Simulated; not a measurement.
**Structures of NbC: which is lowest?**

Plane-wave DFT with scalar-relativistic PAW potentials, cutoff 420 eV, Γ-centred meshes chosen by cell and gap, Gaussian smearing with energies taken to zero width. Every cell was relaxed (cell and atoms) in a run of its own, within the symmetry of its start. Functional: PBEsol.

Relaxed structures (starts from databases or built by putting these elements on another compound's sites):
A. Fm-3m, 2 atoms in the computed cell, a = 4.450 Å; sites (symmetry × multiplicity) Nb m-3m × 4, C m-3m × 4; start: database
B. P-6m2, 2 atoms in the computed cell, a = 3.028 Å, c = 2.858 Å; sites (symmetry × multiplicity) Nb -6m2 × 1, C -6m2 × 1; start: built
C. P6_3/mmc, 4 atoms in the computed cell, a = 3.095 Å, c = 5.298 Å; sites (symmetry × multiplicity) Nb -6m2 × 2, C -3m. × 2; start: built

Task: Rank them by energy. Could pressure change the order?

Result:
```tsv
structure	group	E − E(lowest) (meV/atom)	V (Å³/atom)	gap on mesh (eV)
A	Fm-3m	0.0	11.01	0.00
C	P6_3/mmc	98	10.99	0.00
B	P-6m2	430	11.35	0.00
```

A is lowest, 98 meV/atom under C. The two lowest differ in volume by under 3 %, too little for a first-order estimate of what pressure does to that pair (other pairs aren't weighed here); with rigid cells even 3 % in favour of the higher one would need about 48 GPa. Other structures may lie lower than all of these, and vibrations aren't counted.

Time and hardware: 3 timed runs behind this (PBEsol cell relaxation; inputs of 2 to 4 atoms) took 6.6 to 71 s of wall time each, on 1 to 2 threads of Intel Xeon Platinum 8488C (Sapphire Rapids) or Intel Xeon at 2.7 GHz. Launch command of the longest: `dft run input.yaml --threads 1 --pin off --max-ram 2560MiB --backend cpu --events-out ev --progress --plain --runs-dir out`. The hosts were shared with other jobs. The program was a development build.
